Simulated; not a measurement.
# AlCr2 (I4/mmm): further runs

Aim: see how the results for AlCr2 move with the level of theory and the settings. Levels: PBEsol, BLYP, r2SCAN. Tasks: elastic constants, band structure.

All numbers are computed with an electronic-structure code; they aren't measurements. Logs are shortened: lines on timing, memory, paths and dates and some standing lists are left out, and cuts for length are marked.

### Step 1. The structure

It takes space group I4/mmm (No. 139, tetragonal). The conventional cell has a = 2.931 Å, b = 2.931 Å, c = 8.626 Å, α = 90.00°, β = 90.00°, γ = 90.00°. Around Cr (site symmetry 4mm) lie 4 Cr at 2.36 Å and 4 Al at 2.61 Å. Al (site symmetry 4/mmm) has 10 Cr at 2.61 to 2.72 Å and 4 Al at 2.93 Å as nearest neighbours.

The cell is a database's computed one.

### Step 2. Elastic constants, PBEsol, collinear spin, ferromagnetic start

Contents of input.yaml:

```yaml
crystal:
  lattice:
    - [-1.465389668, 1.465389668, 4.3128422586]
    - [1.465389668, -1.465389668, 4.3128422586]
    - [1.465389668, 1.465389668, -4.3128422586]
  atoms:
    - { symbol: Cr, position: [0.68450727, 0.68450727, 0.0], spin: 3.0 }
    - { symbol: Cr, position: [0.31549273, 0.31549273, 0.0], spin: 3.0 }
    - { symbol: Al, position: [0.0, 0.0, 0.0] }
hamiltonian:
  xc: pbesol
  pseudopotentials: { kind: paw }
magnetization:
  spin_polarized: true
kpoints:
  mp_grid: { grid: [10, 10, 10] }
scf:
  occupations: { method: fermi_dirac, width: 0.05 }
output:
  forces: true
  stress: true
elastic:
  mode: clamped_ion
  stencil: two_point
```

Potentials or basis: built-in PAW.

On the command line:

```bash
$ dft run input.yaml --threads 2 --pin off --max-ram 5632MiB --backend cpu --events-out ev --progress --plain --runs-dir out
```

Output:

```text
Warning: RAYON_NUM_THREADS=2 ignored (pool sized by the plan → 2); use --threads N
Engine: dft, x86_64-unknown-linux-gnu
Pseudopotentials: kind: paw
Pseudopotential: Cr, paw, valence charge 14, recommended cutoff 420 eV (normal), Cr.paw
Pseudopotential: Al, paw, valence charge 3, recommended cutoff 420 eV (normal), Al.paw
Functional definition: PBEsol
  exchange = pbesol_x
  correlation = pbesol_c
Crystal: 3 atoms, lattice volume = 37.045 Å³
Basis set: ecut = 420 eV, 699 PW (Γ), exchange–correlation on 72×72×72 points (8 copies of the dense FFT grid, shifted against one another)
Bands: 23, of which v1, the nominal top of the filled ones, is band 16 counted from 1 (15 counted from 0)
Symmetry: 16 space group operations
Space group: I4/mmm (ITA 139), of the structure as read, at distance tolerance 3.3e-5 Å
Magnetic group: BNS 139.531 (UNI 1191), of the structure as read, at distance tolerance 3.3e-5 Å
k-points: 102 of 1000
Non-local potential: Cr, projectors of the file, l = 0: 3, l = 1: 2, l = 2: 3, l = 3: 1
Non-local potential: Al, projectors of the file, l = 0: 2, l = 1: 2, l = 2: 1
PAW form: soft (Blöchl's): semilocal exchange-correlation on the pseudo side does not see the compensation charge
PAW frozen core: Cr, regenerated for the run's functional, and the local potential with it (the file was generated under x = pbe(κ = 0.804, μ = 0.2195149727645171), c = pbe(β = 0.06672455060314922))
PAW frozen core: Al, regenerated for the run's functional, and the local potential with it (the file was generated under x = pbe(κ = 0.804, μ = 0.2195149727645171), c = pbe(β = 0.06672455060314922))
PAW one-centre angular grid: Cr, 590 points (default); XC on 64 Gauss nodes
PAW one-centre angular grid: Al, 110 points (default); XC on 64 Gauss nodes
Initial density: superposition of atomic densities (chi_scale 0.1, normalization cell)
Starting moments: Σ|m| = 6 μB on 2 of 3 sites
Initial wavefunctions: pseudopotential atomic-orbital guess
Functional: x = pbesol(κ = 0.804, μ = 0.12345679012345678), c = pbesol(β = 0.046)
SCF 1 converged in 12 iterations: F = -7223.290366 eV  dr2 = 2.25e-10
Bands: 20, of which v1, the nominal top of the filled ones, is band 16 counted from 1 (15 counted from 0)
[... 1 line left out ...]
Stability of the state it starts from, as read at its close in the collinear treatment: not read negative (Ritz values of 1 − χ₀K, real part plus size of imaginary part, from 0.55 to 0.74, by its mixing steps under the symmetry group of the SCF that read it); its run was given moments
[... 3 lines left out ...]
spin=Collinear: Kerker preconditioning applied to the charge; magnetization (m = ρ↑ − ρ↓) channel mixes plain (no charge-response kernel on spin).
[... 4 lines left out ...]
SCF 2 converged in 5 iterations: F = -7223.290366 eV  dr2 = 5.21e-14
[... 1 line left out ...]
Symmetry: 8 space group operations
k-points: 171 of 1000
[... 5 lines left out ...]
spin=Collinear: Kerker preconditioning applied to the charge; magnetization (m = ρ↑ − ρ↓) channel mixes plain (no charge-response kernel on spin).
[... 90 lines left out ...]
[... 3 lines left out ...]
SCF 10 converged in 7 iterations: F = -7223.290307 eV  dr2 = 7.30e-15
SCF converged after 5 iterations
Magnetization: 0.0000 μB (15.5000 up, 15.5000 down)
Absolute magnetization: 0.0000 μB (∫|ρ↑−ρ↓|)
Spin contamination: 0.0000 ħ² per cell (⟨S²⟩ above its minimum at these occupations)
Per-site moments (μB) at R_I (Å): [(0.0, 0.9736459807331715), (0.0, 0.9736459807331715), (0.0, 1.0778500120156493)]
Free energy (F): -7223.290366 eV
Harris-Foulkes:  -7223.290366 eV  (|F-HF|=0.00e0)
Internal energy: -7223.266183 eV  (E = F + TS)
E sigma→0 (E₀):  -7223.278274 eV
Entropy (-TS):   -0.024183 eV (-8.061 meV/atom)
Fermi energy:    15.308796 eV
--- Per-component energies (eV) ---
  E_band       = -359.987704
  E_kinetic    = 715.042140
  E_local      = -3422.785880  (includes V_loc(G=0)·N_el)
  E_nonlocal   = 172.811983
  E_hartree    = 1523.636900
  E_xc         = -318.953491
  E_vxc        = -387.359693  (∫ρ·V_xc dr)
  E_paw        = -2791.226807  (= ΣΔE_a)
  E_vpaw       = -484.970754  (= ΣTr[D̂ρ^β])
  E_aug_tail   = 0.000697  (compensation charges beyond the density's cutoff)
  E_ewald      = -3102.130862
  E_core_change = 0.339138  (= ΣΔE_core)
  E_smearing   = -0.024183  (= −TS)
  E_closure    = 0.000000  (closes the sum)
  Σ components = -7223.290366   (vs F -7223.290366, Δ=0.00e0)
--- Forces (eV/Å), atoms counted from 1 ---
  atom   1  Cr     0.00000000     0.00000000     0.12321387
  atom   2  Cr     0.00000000     0.00000000    -0.12321387
  atom   3  Al     0.00000000     0.00000000    -0.00000000
  max |Σ_I F_I| component: 9.47e-30 eV/Å
--- Stress (GPa, compression-positive) ---
       -2.201220       0.000000       0.000000
        0.000000      -2.201220       0.000000
        0.000000       0.000000      -2.830909
  P = ⅓ Tr σ = -2.4111 GPa (-24.111 kbar)
--- Band table (eV; the first three rows and the last of 204) ---
  k-point 0 ↑: bands = ["-55.8869", "-55.5940", "-27.4617", "-27.4617", "-27.3758", "-27.1009", "-26.8905", "-26.8905", "5.7557", "11.3064", "11.9423", "13.0242", "14.6375", "15.2758", "15.2758", "15.4937", "15.4937", "15.5833", "17.5834", "17.7659"]
  k-point 1 ↑: bands = ["-55.8709", "-55.6057", "-27.4836", "-27.4556", "-27.3988", "-27.0621", "-26.9308", "-26.8910", "6.1209", "11.4564", "12.1269", "13.0572", "14.2189", "14.5123", "15.1739", "15.2469", "15.9651", "16.4113", "17.4949", "17.9760"]
  k-point 2 ↑: bands = ["-55.8289", "-55.6363", "-27.5408", "-27.4659", "-27.4190", "-27.0284", "-26.9814", "-26.8925", "7.1552", "11.9301", "12.6513", "12.9935", "13.5413", "14.0290", "14.5838", "15.1903", "16.1954", "16.9329", "17.1946", "18.9422"]
  k-point 101 ↓: bands = ["-55.8849", "-55.5960", "-27.4637", "-27.4637", "-27.3475", "-27.1313", "-26.8883", "-26.8883", "7.1450", "8.8823", "11.7403", "12.6953", "14.6745", "14.9563", "14.9563", "16.0325", "16.1655", "16.1655", "16.5086", "17.7068"]
--- Elastic constants: 4 strain directions × 2 members + reference (group order 16) ---
  dense FFT box of the reference and of every strained cell: 36×36×36
  strains applied: 11, 33, 23, 12; error gains: componentwise 1.00 (the most a stress slope's error grows in a printed constant), spectral 1.41 (1 for all six strains in a standard setting)
  C = ∂σ_k/∂η_j (tension-positive GPa; Voigt order 11 22 33 23 13 12):
       350.426    121.169    128.586     -0.000      0.000      0.000
       121.169    350.426    128.586     -0.000      0.000      0.000
       127.945    127.945    325.688      0.000      0.000      0.000
         0.000      0.000      0.000    115.671      0.000      0.000
         0.000      0.000      0.000      0.000    115.671     -0.000
         0.000      0.000      0.000      0.000      0.000    124.805
  reference stress σ⁰ (GPa):      2.201      2.201      2.831     -0.000     -0.000     -0.000
  C* (energy form; C + prestress term) asymmetry max|C*_kj − C*_jk| = 1.100e-2 GPa — a small one proves nothing (zero by symmetry where the batch's group is 432, −43m or m−3m); a large one is finite-difference/SCF noise where every solve meets its electron count
  moduli (Voigt/Reuss/Hill, GPa): K = 197.99/197.88/197.94   G = 114.49/113.97/114.23   E = 287.40   ν = 0.258
  mechanically stable: yes (min eigenvalue of sym C = 115.67 GPa)
  strain η (Voigt 11):  stress-route row diagonal C_11 = 350.43 GPa, energy-path curvature d²(F+E_count+ΔE)/dδ²/Ω₀ = 350.23 GPa
         δ    σ_11 (GPa)             F (eV)   n_scf  n_hpsi   n_pw
    -2.000e-3       1.4957       -7223.2912227      10   64861    737
     2.000e-3       2.8974       -7223.2891842       6   45457    737
  strain η (Voigt 33):  stress-route row diagonal C_33 = 325.69 GPa, energy-path curvature d²(F+E_count+ΔE)/dδ²/Ω₀ = 325.46 GPa
         δ    σ_33 (GPa)             F (eV)   n_scf  n_hpsi   n_pw
    -2.000e-3       2.1750       -7223.2915279       9   37667    737
     2.000e-3       3.4777       -7223.2889081       8   31883    738
  strain η (Voigt 23):  stress-route row diagonal C_44 = 115.67 GPa, energy-path curvature d²(F+E_count+ΔE)/dδ²/Ω₀ = 114.26 GPa
         δ    σ_23 (GPa)             F (eV)   n_scf  n_hpsi   n_pw
    -2.000e-3      -0.2313       -7223.2903154       9  101115    737
     2.000e-3       0.2313       -7223.2903154       7   79588    737
  strain η (Voigt 12):  stress-route row diagonal C_66 = 124.81 GPa, energy-path curvature d²(F+E_count+ΔE)/dδ²/Ω₀ = 123.62 GPa
         δ    σ_12 (GPa)             F (eV)   n_scf  n_hpsi   n_pw
    -2.000e-3      -0.2496       -7223.2903071       8   57747    737
     2.000e-3       0.2496       -7223.2903071       7   48736    737
```

It took 41 s on 2 threads of Intel Xeon Platinum 8375C at 2.90GHz (Ice Lake), shared host; peak memory 0.67 GiB.

What came out:

* Free energy: -7223.2904 eV
* Pressure: -2.4 GPa
* Largest force: 0.123 eV/Å
* Band gap on the k mesh: none (metal or under the smearing width)
* Net moment: 0.00 μB per cell
* Absolute moment: 0.00 μB per cell
* Voigt bulk modulus: 198 GPa

Forces in eV/Å, atoms in the order of the input:
```
Cr   0.000  0.000  0.123
Cr   0.000  0.000 -0.123
Al   0.000  0.000  0.000
```

Stress tensor (GPa, compression positive):
```
-2.20  0.00  0.00
 0.00 -2.20  0.00
 0.00  0.00 -2.83
```

Levels at points of the mesh, in eV from the Fermi level:
Spin up:
```
              k point  band 12  band 13  band 14  band 15  band 16  band 17  band 18  band 19
   (0.00, 0.00, 0.00)    -2.28    -0.67    -0.03    -0.03     0.18     0.18     0.27     2.27
  (0.00, 0.00, -0.50)    -2.50    -1.35    -0.74    -0.61    -0.43     1.22     1.62     1.64
  (0.00, -0.50, 0.00)    -2.70    -1.55    -1.52    -1.05     0.79     1.30     1.67     1.90
(-0.50, -0.50, -0.50)    -2.61    -0.63    -0.35    -0.35     0.72     0.86     0.86     1.20
```
Spin down:
```csv
k point,band 12,band 13,band 14,band 15,band 16,band 17,band 18,band 19
"(0.00, 0.00, 0.00)",-2.28,-0.67,-0.03,-0.03,0.18,0.18,0.27,2.27
"(0.00, 0.00, -0.50)",-2.50,-1.35,-0.74,-0.61,-0.43,1.22,1.62,1.64
"(0.00, -0.50, 0.00)",-2.70,-1.55,-1.52,-1.05,0.79,1.30,1.67,1.90
"(-0.50, -0.50, -0.50)",-2.61,-0.63,-0.35,-0.35,0.72,0.86,0.86,1.20
```

Elastic tensor in Voigt notation (GPa, ions clamped, in the Cartesian axes of the cell as first typed):
```
350 121 129   0   0   0
121 350 129   0   0   0
128 128 326   0   0   0
  0   0   0 116   0   0
  0   0   0   0 116   0
  0   0   0   0   0 125
```

Caveat: the starting moments collapsed, and a magnetic state may lie lower; elastic constants of metals need much finer meshes, so these are rough; the PAW data sets come from PBE, with cores solved anew for the run's functional, which leaves a small shift of forces and pressure.

### Step 3. Band structure, BLYP, collinear spin, ferromagnetic start

input.yaml, as its differences from that of step 2:

```diff
@@ -10,3 +10,3 @@
 hamiltonian:
-  xc: pbesol
+  xc: blyp
   pseudopotentials: { kind: paw }
@@ -15,5 +15,11 @@
 kpoints:
-  mp_grid: { grid: [10, 10, 10] }
+  mp_grid: { grid: [13, 13, 13] }
+  band_path:
+    path:
+      - [[0.0, 0.0, 0.0], [-0.5, 0.5, 0.0], [-0.5, 0.5, -0.0577230282], [-0.2788615141, 0.2788615141, -0.2788615141], [0.0, 0.0, 0.0], [0.5, 0.5, -0.5], [0.2788615141, 0.7211384859, -0.7211384859], [0.0, 0.5, -0.5], [-0.25, 0.75, -0.25], [0.0577230282, 0.9422769718, -0.5], [0.5, 0.5, -0.5]]
+      - [[-0.5, 0.5, 0.0], [-0.25, 0.75, -0.25]]
+    npoints: 14
 scf:
   occupations: { method: fermi_dirac, width: 0.05 }
+  n_extra_bands: 7
 output:
@@ -21,4 +27,3 @@
   stress: true
-elastic:
-  mode: clamped_ion
-  stencil: two_point
+  eigenvalues: true
+  fatbands: true
```

Potentials or basis: built-in PAW.

On the command line:

```bash
$ dft run input.yaml --threads 2 --pin off --max-ram 5632MiB --backend cpu --events-out ev --progress --plain --runs-dir out
```

Wall time 13 s (2 threads of Intel Xeon Platinum 8488C (Sapphire Rapids), shared host); peak memory 0.59 GiB.

Results (log left out):

```yaml
Free_energy: -7310.0311 eV
Pressure: 9.5 GPa
Largest_force: 0.074 eV/Å
Band_gap_on_the_k_mesh: none (metal or under the smearing width)
Net_moment: 0.00 μB per cell
Absolute_moment: 0.00 μB per cell
```

Forces in eV/Å, atoms in the order of the input:
```
Cr   0.000  0.000 -0.074
Cr   0.000  0.000  0.074
Al   0.000  0.000  0.000
```

Stress tensor (GPa, compression positive):
```
10.01  0.00  0.00
 0.00 10.01  0.00
 0.00  0.00  8.54
```

Levels at the corners of the path, in eV from the Fermi level:
Spin up:
```
point  band 12  band 13  band 14  band 15  band 16  band 17  band 18  band 19
    Γ    -2.16    -0.72    -0.07    -0.07     0.16     0.16     0.36     2.31
    X    -2.47    -1.33    -0.61    -0.59    -0.38     1.24     1.66     1.67
    Y    -2.41    -1.34    -0.79    -0.60    -0.46     1.23     1.71     1.83
    S    -2.21    -1.90    -1.55    -1.49     0.79     1.50     1.78     1.82
    Γ    -2.16    -0.72    -0.07    -0.07     0.16     0.16     0.36     2.31
    Z    -2.52    -0.68    -0.39    -0.39     0.79     0.82     0.82     1.23
   S1    -2.21    -1.90    -1.55    -1.49     0.79     1.50     1.78     1.82
    N    -2.64    -1.57    -1.54    -0.91     0.84     1.32     1.69     1.84
    P    -2.83    -1.23    -1.23    -0.28     1.06     1.06     1.24     1.66
   Y1    -2.41    -1.34    -0.79    -0.60    -0.46     1.23     1.71     1.83
    Z    -2.52    -0.68    -0.39    -0.39     0.79     0.82     0.82     1.23
    X    -2.47    -1.33    -0.61    -0.59    -0.38     1.24     1.66     1.67
    P    -2.83    -1.23    -1.23    -0.28     1.06     1.06     1.24     1.66
```
Spin down:
```
point  band 12  band 13  band 14  band 15  band 16  band 17  band 18  band 19
    Γ    -2.16    -0.72    -0.07    -0.07     0.16     0.16     0.36     2.31
    X    -2.47    -1.33    -0.61    -0.59    -0.38     1.24     1.66     1.67
    Y    -2.41    -1.34    -0.79    -0.60    -0.46     1.23     1.71     1.83
    S    -2.21    -1.90    -1.55    -1.49     0.79     1.50     1.78     1.82
    Γ    -2.16    -0.72    -0.07    -0.07     0.16     0.16     0.36     2.31
    Z    -2.52    -0.68    -0.39    -0.39     0.79     0.82     0.82     1.23
   S1    -2.21    -1.90    -1.55    -1.49     0.79     1.50     1.78     1.82
    N    -2.64    -1.57    -1.54    -0.91     0.84     1.32     1.69     1.84
    P    -2.83    -1.23    -1.23    -0.28     1.06     1.06     1.24     1.66
   Y1    -2.41    -1.34    -0.79    -0.60    -0.46     1.23     1.71     1.83
    Z    -2.52    -0.68    -0.39    -0.39     0.79     0.82     0.82     1.23
    X    -2.47    -1.33    -0.61    -0.59    -0.38     1.24     1.66     1.67
    P    -2.83    -1.23    -1.23    -0.28     1.06     1.06     1.24     1.66
```

Caveat: the starting moments collapsed, and a magnetic state may lie lower; the PAW data sets come from PBE, with cores solved anew for the run's functional, which leaves a small shift of forces and pressure; the starting moments weren't kept.

### Step 4. Band structure, r2SCAN, collinear spin, ferromagnetic start

input.yaml, as its differences from that of step 3:

```diff
@@ -10,3 +10,3 @@
 hamiltonian:
-  xc: blyp
+  xc: r2scan
   pseudopotentials: { kind: paw }
@@ -29 +29,5 @@
   fatbands: true
+  write_density: true
+  write_potential: true
+  elf: true
+  volumetric_format: npy
```

On the command line:

```bash
$ dft run input.yaml --threads 2 --pin off --max-ram 5632MiB --backend cpu --events-out ev --progress --plain --runs-dir out
```

It took 3.4 min on 2 threads of Intel Xeon Platinum 8488C (Sapphire Rapids), shared host; peak memory 1.5 GiB.

The run converged. Its results:

| Property | Result |
| --- | --- |
| Free energy | -7305.8546 eV |
| Pressure | 6.9 GPa |
| Largest force | 0.439 eV/Å |
| Band gap on the k mesh | none (metal or under the smearing width) |
| Net moment | 0.00 μB per cell |
| Absolute moment | 3.14 μB per cell |
| Site moments | Cr -1.38, +1.38; Al +0.00 μB |

Forces in eV/Å, atoms in the order of the input:
```
Cr   0.000  0.000 -0.439
Cr   0.000  0.000  0.439
Al   0.000  0.000  0.000
```

Stress tensor (GPa, compression positive):
```
6.97 0.00 0.00
0.00 6.97 0.00
0.00 0.00 6.65
```

Levels at the corners of the path, in eV from the Fermi level:
Spin up:
| point | band 13 | band 14 | band 15 | band 16 | band 17 | band 18 |
| --- | --- | --- | --- | --- | --- | --- |
| Γ | -1.27 | -1.07 | -1.07 | 0.33 | 0.79 | 0.79 |
| X | -1.66 | -1.45 | -0.66 | -0.49 | 1.03 | 1.28 |
| Y | -1.76 | -1.56 | -0.74 | -0.59 | 1.21 | 1.29 |
| S | -2.36 | -2.18 | -1.92 | 0.62 | 1.28 | 1.60 |
| Γ | -1.27 | -1.07 | -1.07 | 0.33 | 0.79 | 0.79 |
| Z | -1.24 | -1.10 | -1.10 | 0.83 | 1.21 | 1.21 |
| S1 | -2.36 | -2.18 | -1.92 | 0.62 | 1.28 | 1.60 |
| N | -2.21 | -1.95 | -1.47 | 0.77 | 1.15 | 1.44 |
| P | -1.62 | -1.62 | -0.59 | 0.73 | 0.73 | 1.03 |
| Y1 | -1.76 | -1.56 | -0.74 | -0.59 | 1.21 | 1.29 |
| Z | -1.24 | -1.10 | -1.10 | 0.83 | 1.21 | 1.21 |
| X | -1.66 | -1.45 | -0.66 | -0.49 | 1.03 | 1.28 |
| P | -1.62 | -1.62 | -0.59 | 0.73 | 0.73 | 1.03 |
Spin down:
```
point  band 11  band 12  band 13  band 14  band 15  band 16  band 17  band 18  band 19  band 20
    Γ    -3.70    -2.66    -1.27    -1.07    -1.07     0.33     0.79     0.79     2.16     2.61
    X    -3.66    -3.07    -1.66    -1.45    -0.66    -0.49     1.03     1.28     2.20     2.45
    Y    -3.67    -3.00    -1.76    -1.56    -0.74    -0.59     1.21     1.29     1.88     2.48
    S    -4.02    -2.74    -2.36    -2.18    -1.92     0.62     1.28     1.60     1.84     2.38
    Γ    -3.70    -2.66    -1.27    -1.07    -1.07     0.33     0.79     0.79     2.16     2.61
    Z    -3.92    -2.94    -1.24    -1.10    -1.10     0.83     1.21     1.21     1.34     2.56
   S1    -4.02    -2.74    -2.36    -2.18    -1.92     0.62     1.28     1.60     1.84     2.38
    N    -3.79    -3.11    -2.21    -1.95    -1.47     0.77     1.15     1.44     1.89     2.39
    P    -3.48    -3.48    -1.62    -1.62    -0.59     0.73     0.73     1.03     1.28     2.45
   Y1    -3.67    -3.00    -1.76    -1.56    -0.74    -0.59     1.21     1.29     1.88     2.48
    Z    -3.92    -2.94    -1.24    -1.10    -1.10     0.83     1.21     1.21     1.34     2.56
    X    -3.66    -3.07    -1.66    -1.45    -0.66    -0.49     1.03     1.28     2.20     2.45
    P    -3.48    -3.48    -1.62    -1.62    -0.59     0.73     0.73     1.03     1.28     2.45
```

Caveat: the magnetic or orbital state may not be the lowest; the PAW data sets come from PBE, with cores solved anew for the run's functional, which leaves a small shift of forces and pressure; the starting moments weren't kept.
